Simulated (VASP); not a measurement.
Wanted: the native input for a VASP 6.6.1 run.

```yaml
Task: band structure
Functional: PBE
Potentials_or_basis: VASP PAW PBE potentials, release 64 (Zr_sv_GW)
Cutoff: 600 eV
k_mesh: 10 × 10 × 10
Occupations: fermi-dirac, width 0.05 eV
Spin: no spin polarisation
Further_INCAR_settings: ALGO = Normal; EDIFF = 1e-06; NBANDS = 12
```

The structure of Zr lies in POSCAR:

```
Zr
1.0
   -1.8100000000      1.8100000000      1.8100000000
    1.8100000000     -1.8100000000      1.8100000000
    1.8100000000      1.8100000000     -1.8100000000
Zr
1
Direct
    0.0000000000      0.0000000000      0.0000000000
```

This isn't the form of Zr at room conditions, which is hcp.

The input as run:

INCAR

```
PREC = Accurate ; ENCUT = 600
EDIFF = 1E-6 ; ISMEAR = -1
SIGMA = 0.05 ; LREAL = False
LASPH = True ; NELM = 80
ALGO = Normal ; ISIF = 2
LWAVE = False ; LCHARG = False
LMAXMIX = 4 ; GGA = PE
NBANDS = 12
```

KPOINTS

```
Automatic mesh
0
Gamma
  10 10 10
```

KPOINTS_OPT

```
path GHNGPH,PN
10
line-mode
reciprocal
 0.0000000000  0.0000000000  0.0000000000  G
 0.5000000000 -0.5000000000  0.5000000000  H

 0.5000000000 -0.5000000000  0.5000000000  H
 0.0000000000  0.0000000000  0.5000000000  N

 0.0000000000  0.0000000000  0.5000000000  N
 0.0000000000  0.0000000000  0.0000000000  G

 0.0000000000  0.0000000000  0.0000000000  G
 0.2500000000  0.2500000000  0.2500000000  P

 0.2500000000  0.2500000000  0.2500000000  P
 0.5000000000 -0.5000000000  0.5000000000  H

 0.2500000000  0.2500000000  0.2500000000  P
 0.0000000000  0.0000000000  0.5000000000  N
```

Potentials or basis: VASP PAW PBE potentials, release 64 (Zr_sv_GW).

Launch:

```bash
$ cat potpaw_PBE.64/Zr_sv_GW/POTCAR > POTCAR
$ mpirun -np 1 vasp_std > vasp.out
```

It gave:

| Item | Value |
| --- | --- |
| Pressure | -3.7 GPa |
| Band gap along the path | none (metal or under the smearing width) |

Wall time 15 s on 1 thread of Intel(R) Xeon(R) 6975P-C (Granite Rapids) (shared host), peak memory 0.17 GiB.
